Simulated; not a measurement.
Relaxed bulk ScAl, space group Pm-3m (No. 221):

```
CELL_PARAMETERS angstrom
3.34440 0.00000 0.00000
0.00000 3.34440 0.00000
0.00000 0.00000 3.34440
ATOMIC_POSITIONS crystal
Sc 0.50000 0.50000 0.50000
Al 0.00000 0.00000 0.00000
```

These are results of DFT PBEsol, scalar-relativistic, plane waves, PAW, not measurements. Cutoff 420 eV, k spacing 0.19 to 0.25 Å⁻¹, dipole correction; no spin polarisation.

Slabs with different planes and terminations (top/bottom plane) are cut from it in 1×1 cells and relaxed. Each holds whole formula units counted by Sc and an excess Δn of Al (negative: a deficit); ΔE is its energy over those formula units in the bulk and the excess in the standard state of Al. The formation energy of ScAl is -0.931 eV a formula unit (uncorrected), so Δμ(Al) runs from -0.931 eV to 0 if no other compound intervenes.

```csv
slab,A (Å²),Δn(Al),ΔE (eV)
"(100) Sc/Sc, Sc5Al4",11.19,-1.00,2.862
"(100) Al/Sc, Sc4Al4",11.19,0,2.322
"(110) ScAl/ScAl, Sc5Al5",15.82,0,2.912
"(100) Al/Al, Sc3Al4",11.19,+1.00,1.751
```

(1) Work out each slab's surface energy at the Al-rich and Al-poor ends.

(2) Does the lowest surface change with the conditions?

Only the planes named were cut, so another facet can lie lower still. Reconstructions in larger cells weren't sought.

## Answers

(1) γ = [ΔE − Δn·Δμ(Al)]/(2A) × 16.02 J/m² per eV/Å², the mean of both faces:

| slab | Al-rich (J/m²) | Al-poor (J/m²) |
| --- | --- | --- |
| (100) Sc/Sc, Sc5Al4 | 2.05 | 1.38 |
| (100) Al/Sc, Sc4Al4 | 1.66 | 1.66 |
| (110) ScAl/ScAl, Sc5Al5 | 1.47 | 1.47 |
| (100) Al/Al, Sc3Al4 | 1.25 | 1.92 |

(2) Yes: among these slabs (100) Al/Al, Sc3Al4 is lowest at the Al-rich end and (100) Sc/Sc, Sc5Al4 at the Al-poor end. Their lines cross where (ΔE − Δn·Δμ)/A is equal, at Δμ(Al) = -0.56 eV, with γ = 1.65 J/m²; near there (110) ScAl/ScAl, Sc5Al5 lies lower still.

The stoichiometric (110) surface is more than a near-crossing detail: it is the lowest of the four over roughly the middle half of the Δμ(Al) range, with (100) Al/Al and (100) Sc/Sc winning only towards their respective ends. The likely reason is bond counting. In the CsCl structure (110) is the densest plane and contains both elements, so cutting it breaks fewer Sc–Al nearest-neighbour contacts per area than cutting (100), where every surface atom loses half of its unlike neighbours. The opposite slopes of the two symmetric (100) slabs simply reflect their Al excess and deficit. The mixed Al/Sc slab, at 1.66 J/m², lies almost exactly at the mean of those two, which suggests that the opposite faces hardly interact; its value therefore describes a pair of terminations, not a distinct surface. Since the Sc–Al system is known to contain stable compounds both richer and poorer in Al, the accessible range is narrower than the one used, and equilibrium with them probably disfavours the (100) terminations relative to (110).

Time and hardware: 13 of the runs behind this needed 0.42 s to 3.9 min of wall time each (median 14 s), on 1 to 4 threads of various AMD EPYC, Arm Neoverse and Intel Xeon processors (where recorded). Among them: PBEsol cell relaxation (2 atoms), 5.8 s on 2 threads; PBEsol single point (6 runs, 2 to 10 atoms), 1.6 to 57 s each on one thread; PBEsol relaxation (4 runs, 7 to 10 atoms), 38 s to 3.9 min each on one thread. Launch command of the longest: `dft run input.yaml --threads 1 --pin off --max-ram 2560MiB --backend cpu --events-out ev --progress --plain --runs-dir out`. The times give a sense of scale, and aren't a controlled comparison. Some hosts were shared, so the times are rough. The program was a development build.
